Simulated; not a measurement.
The calculation used DFT PBE, scalar-relativistic, plane waves, PAW. Cutoff 420 eV, Γ-centred meshes of about 0.25 Å⁻¹ or finer for metals and 0.3 Å⁻¹ for insulators (2π included), Gaussian smearing. No spin polarisation.

This relaxed LaPt2 cell comes from a structure search over trial cells.

```xyz
6
Lattice="0.0000 3.9310 3.9310 3.9310 0.0000 3.9310 3.9310 3.9310 0.0000" Properties=species:S:1:pos:R:3 pbc="T T T"
La    0.0000    0.0000    0.0000
La    1.9655    1.9655    1.9655
Pt    4.9138    4.9138    4.9138
Pt    4.9138    2.9483    2.9483
Pt    2.9483    2.9483    4.9138
Pt    2.9483    4.9138    2.9483
```

Question: Is it a true minimum?

Answer: As far as tested, yes. The phonons on a 2×2×2 q mesh of the computed 6-atom cell show no imaginary mode. (Phonon run: 8×8×8 k mesh, Gaussian smearing of 0.10 eV.) The optical modes at Γ run from 55 to 193 cm⁻¹. The cell is of the cubic Laves (C15) type. La has 12 Pt at 3.26 Å and 4 La at 3.40 Å; around Pt lie 6 Pt at 2.78 Å and 6 La at 3.26 Å. It has the structure into which a cell as deposited in COD relaxes.

These runs have no spin–orbit coupling, which can matter for Pt. Phonons of metals hang on the k mesh and the smearing.

Wall times, where recorded: PBE cell relaxation (3 runs, 6 atoms), 28 to 53 s each on one thread; PBE phonon run, 15 min on 3 threads. They ran on AMD EPYC 7R43 (Zen 3). Each time covers all that its run computed. The hosts were shared, and the program was a development build.
